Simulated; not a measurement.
# One atom moved over a plane in AlCu₃

The calculation used DFT PBEsol, scalar-relativistic, plane waves, PAW. Cutoff 420 eV, Γ-centred 14×14×14 k-points, Gaussian smearing of 0.15 eV. No spin polarisation. Energies are free energies at this smearing, counted from the undisturbed cell; pressure is positive in compression.

The starting cell (relaxed at this level; it needn't be the usual structure):

```
Al Cu
1.0
     3.63187    0.00000    0.00000
     0.00000    3.63187    0.00000
     0.00000    0.00000    3.63187
Al Cu
1 3
Cartesian
  0.0000 0.0000 0.0000
  1.8159 1.8159 0.0000
  1.8159 0.0000 1.8159
  0.0000 1.8159 1.8159
```

Atom 2 (Cu) is moved by p along (1.000, 0.000, 0.000) and q along (0.000, 0.000, 1.000) (Å), all else fixed. Points are written (p, q).

Energy above the undisturbed cell in eV/cell (a dash: not computed):

```csv
p \ q,-0.600,-0.300,0.000,0.300,0.600
-0.600,4.61,?,?,?,4.61
-0.300,2.04,0.70,0.31,0.70,2.04
0.000,1.35,0.31,0.00,0.31,1.35
0.300,2.04,0.70,0.31,0.70,2.04
0.600,4.61,?,?,?,4.61
```

**Question.** Fill in the withheld energies.

**Answer.** (-0.600, -0.300): 2.05; (-0.600, 0.000): 1.35; (-0.600, 0.300): 2.05; (0.600, -0.300): 2.05; (0.600, 0.000): 1.35; (0.600, 0.300): 2.05.

Time and hardware: 9 of the runs behind this (PBEsol single point; inputs of 4 atoms) took 9.6 to 36 s of wall time each (median 32 s), on 1 to 2 threads of Intel Xeon 6975P-C (Granite Rapids) or Intel Xeon Platinum 8259CL (Skylake/Cascade Lake). The hosts were shared, and the program was a development build.
